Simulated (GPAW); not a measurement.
The system is Cr.

```
Cr
1.0
     2.71400    0.00000    0.00000
    -1.35700    2.35039    0.00000
     0.00000    0.00000    4.41000
Cr
2
Cartesian
  1.3570 0.7835 3.3075
  0.0000 1.5669 1.1025
```

This isn't the form of Cr at room conditions, which is bcc.

Base run:

* Program: GPAW 26.7.0
* Functional: PBE
* Potentials or basis: GPAW PAW data sets (gpaw-data 1.2.1)
* Cutoff: 600 eV
* Basis: pw
* k mesh: 11 × 11 × 6
* Occupations: gaussian, width 0.02 eV
* Spin: collinear spin, ferromagnetic start
* Starting moments: [3.0, 3.0] μB

Its results: band gap on the k mesh none (metal or under the smearing width); pressure -25.2 GPa; net moment 2.04 μB per cell; site moments Cr +0.91 μB.

Q: The run is repeated on the same cell with these changes: functional from PBE to LDA; potentials or basis from GPAW PAW data sets (gpaw-data 1.2.1) to the program's PAW data sets (release 1.2.1) made for this functional. What comes out?

A: Band gap on the k mesh none (metal or under the smearing width); pressure -38.2 GPa; net moment 1.72 μB per cell; site moments Cr +0.75 μB.

Caveats: so large a pressure means that the cell lies far from this level's equilibrium, or that cutoff or potentials fall short (some runs); the pressure on the cell as given is tens of GPa (some runs).

Wall time of the runs with 2 atoms in the input: LDA single point, 70 s; PBE single point, 72 s. They ran on one thread of Arm Neoverse V1. The times give a sense of scale, and aren't a controlled comparison. The hosts were shared, so the times are rough.
